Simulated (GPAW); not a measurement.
Write an ASE script for GPAW 26.7.0 that does the following.

| Quantity | Value |
| --- | --- |
| Task | band structure |
| Functional | PBEsol |
| Potentials or basis | PAW data sets generated in the run's folder for this functional |
| Cutoff | 800 eV |
| Basis | pw |
| k mesh | 6 × 6 × 6 |
| Occupations | fermi-dirac, width 0.05 eV |
| Spin | collinear spin, ferromagnetic start |
| Starting moments | [0.0, 3.0, 0.0, 0.0, 0.0] μB |
| Hubbard terms | Fe d U = 6 eV |
| Maxiter | 150 |
| Band path | GXMGRX,MR |
| Band points | 100 |

FePbO3:

```
Pb Fe O
1.0
     3.94754    0.00000    0.00000
     0.00000    3.94754    0.00000
     0.00000    0.00000    3.94754
Pb Fe O
1 1 3
Direct
  0.00000 0.00000 0.00000
  0.50000 0.50000 0.50000
  0.00000 0.50000 0.50000
  0.50000 0.00000 0.50000
  0.50000 0.50000 0.00000
```

Measurements of this composition are mostly on another form, of space group No. 63.

The input as run:

run.py

```python
from ase import Atoms
from ase.dft.bandgap import bandgap
from ase.io import write
from ase.units import GPa
from gpaw import GPAW, PW, setup_paths

setup_paths.insert(0, '.')

atoms = Atoms(['Pb', 'Fe', 'O', 'O', 'O'],
              cell=[[3.947544, 0.0, 0.0],
                    [0.0, 3.947544, 0.0],
                    [0.0, 0.0, 3.947544]],
              scaled_positions=[[0.0, 0.0, 0.0],
                                [0.5, 0.5, 0.5],
                                [0.0, 0.5, 0.5],
                                [0.5, 0.0, 0.5],
                                [0.5, 0.5, 0.0]],
              pbc=True)
atoms.set_initial_magnetic_moments([0.0, 3.0, 0.0, 0.0, 0.0])

calc = GPAW(mode=PW(800),
            xc='PBEsol',
            kpts={'size': (6, 6, 6), 'gamma': True},
            occupations={'name': 'fermi-dirac', 'width': 0.05},
            setups={'Fe': ':d,6.0'},
            nbands=36,
            convergence={'density': 1e-05, 'energy': 1e-05},
            maxiter=150,
            txt='gpaw.txt')
atoms.calc = calc
energy = atoms.get_potential_energy()
forces = atoms.get_forces()
stress = atoms.get_stress()
calc.write('gs.gpw')
write('result.traj', atoms)
print(f'Energy: {energy:.6f} eV')
print('Forces (eV/A):')
print(forces.round(4))
print('Stress (GPa):', (stress / GPa).round(3))
print('Moments:', calc.get_magnetic_moments().round(3))
print('Fermi level:', round(calc.get_fermi_level(), 4), 'eV')
print(f'Gap: {bandgap(calc)[0]:.4f} eV, direct: {bandgap(calc, direct=True)[0]:.4f} eV')

path = atoms.cell.bandpath('GXMGRX,MR', npoints=100, eps=1e-4)
bs_calc = calc.fixed_density(kpts=path, symmetry='off', nbands=53,
                             convergence={'bands': 'CBM+6.0', 'eigenstates': 1e-6}, txt='bands.txt')
bs = bs_calc.band_structure()
bs.write('bs.json')
print(f'Gap on the path: {bandgap(bs_calc)[0]:.4f} eV')
```

Potentials or basis: PAW data sets generated in the run's folder for this functional, pw.

Run with:

```sh
$ gpaw-setup -f PBEsol Fe O Pb
$ OMP_NUM_THREADS=1 python run.py
```

It gave:

* Pressure: -4.4 GPa
* Band gap along the path: none (metal or under the smearing width)
* Net moment: 4.38 μB per cell
* Site moments: Pb -0.01; Fe +4.13; O +0.04 μB

Caveat: spin-orbit coupling is left out, which moves the levels of the heavy elements; a cell with one magnetic atom can't hold antiferromagnetic order, which such compounds often take.

Run time: 7.6 min on 1 thread of Arm Neoverse V1 (shared host), peak memory 0.95 GiB.
